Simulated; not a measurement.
Stability checks on a candidate for ZnCdS2

It was relaxed at this level from a Materials Project cell.

Method: DFT PBE, scalar-relativistic, plane waves, PAW. The final run on the 4-atom cell used 420 eV, a Γ-centred 8×8×6 mesh, 0.02 eV smearing and no spin polarisation.

```
Zn Cd S
1.0
     3.99406    0.00000    0.00000
     0.00000    3.99406    0.00000
     0.00000    0.00000    5.74999
Zn Cd S
1 1 2
Direct
  0.00000 0.00000 0.50000
  0.50000 0.50000 0.00000
  0.50000 0.00000 0.27503
  0.00000 0.50000 0.72497
```

Formation energies are uncorrected and refer to the elements' standard structures at the same level.

Task: These tests were run: energy against the elements; random kick, then relaxation without symmetry; phonons on a 2×2×1 q mesh. What do they show?

Result:

```csv
test,result
energy against the elements,−0.724 eV/atom
"random kick, then relaxation without symmetry",returns
phonons on a 2×2×1 q mesh,"no imaginary mode on the mesh, but the interpolation dips to 17i cm⁻¹ between its points"
```

It fails none of these tests outright. Competing phases weren't compared here. Undecided within the accuracy: phonons on a 2×2×1 q mesh.

The reference form of S is held partly by dispersion forces, which this level lacks. The kick test ran on a coarse mesh. The run for the phonons used an 8×8×6 k mesh.

Wall time of the runs, where recorded: PBE single point (4 atoms), 3.7 s; PBE cell relaxation (4 atoms), 71 s; PBE phonon run, 22 min. They ran on one thread of Arm Neoverse V2. The times give a sense of scale, and aren't a controlled comparison. The hosts were shared with other jobs. The program was a development build.
